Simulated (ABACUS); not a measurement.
## NbB2 under changes of volume

One of the cells (9.089 Å³/atom); the others are scaled copies at fixed shape and fractional positions:

```
CELL_PARAMETERS angstrom
3.08600 0.00000 0.00000
-1.54300 2.67255 0.00000
0.00000 0.00000 3.30600
ATOMIC_POSITIONS crystal
Nb 0.00000 0.00000 0.00000
B 0.66667 0.33333 0.50000
B 0.33333 0.66667 0.50000
```

| Property | Result |
| --- | --- |
| Program | ABACUS 3.10.1 |
| Functional | PBEsol |
| Potentials or basis | PseudoDojo NC SR 0.4.1 PBEsol standard |
| Cutoff | 1116 eV |
| Density cutoff | 4463 eV |
| Basis | plane waves |
| k mesh | 10 × 10 × 8 |
| Occupations | fermi-dirac, width 0.05 eV |
| Spin | no spin polarisation |

```tsv
volume (Å³/atom)	energy over the lowest point (meV/atom)	pressure (GPa)
8.543	37.93	22.3
8.725	17.08	14.5
8.907	4.71	7.4
9.089	0.00	1.0
9.271	2.24	-4.8
9.452	?	?
9.634	24.98	-14.9
```

Q: What does the run at 9.452 Å³/atom give?

A: Energy over the lowest point 10.76 meV/atom; pressure -10.1 GPa.

Worked out: A Birch-Murnaghan fit of order 3 (a polynomial in V^(-2/3)) to the other rows has its minimum at 9.12 Å³/atom with B0 = V·E''(V) = 302 GPa and B' = 3.9 at fixed shape and positions, which overstates the stiffness. It gives 10.73 meV/atom at 9.452 Å³/atom, against the run's 10.76, and -dE/dV = -10.1 GPa, against -10.1.

Energies are extrapolated to zero smearing.

Caveats: there are fewer bands than atomic start orbitals, so a level may be missed at k points of high symmetry.

Run times: 7 timed runs behind this (PBEsol equation of state; inputs of 3 atoms) took 5.7 to 7.8 s of wall time each (median 6.3 s), on 4 MPI ranks of Intel Xeon 6975P-C (Granite Rapids). Launch command: `OMP_NUM_THREADS=1 mpirun -np 4 abacus > log`. The hosts were shared, so the times are rough.
